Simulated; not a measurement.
Space group Fm-3m (No. 225). a = 5.951 Å, b = 5.951 Å, c = 5.951 Å, α = 90.00°, β = 90.00°, γ = 90.00°
```csv
atom,site,symmetry,x,y,z
Mg,4a,m-3m,0.0000,0.0000,0.0000
Te,4b,m-3m,0.5000,0.0000,0.0000
```

Equation of state of this MgTe structure (not necessarily the ground state), with shape and atoms relaxed at each volume where symmetry leaves them free. Computed with DFT r2SCAN, scalar-relativistic, plane waves, PAW.

Plane waves to 500 eV, a k mesh through Γ of 8×8×8 on the computed 2-atom cell and Gaussian smearing (0.02 eV); no spin polarisation.

```
V (Å³/atom) E − E(largest V) (meV/atom) P (GPa) gap on mesh (eV)
     24.761                         2.23     3.47              1.03
     25.551                       -10.08     1.58              1.01
     26.341                       -13.76    -0.04              1.00
     27.132                       -10.04    -1.43              0.98
     27.922                         0.00    -2.62              0.96
```

Fit a third-order Birch–Murnaghan equation to E(V).

V0 = 26.32 Å³/atom, B0 = 50 GPa, B0' = 4.2.

Spin-orbit coupling is left out, which matters for the bands of heavy elements.

This rock-salt form isn't the usual stable structure of the compound.

Cost: 5 runs of about 0.54 core-minutes in all, on Arm Neoverse V1 (shared hosts).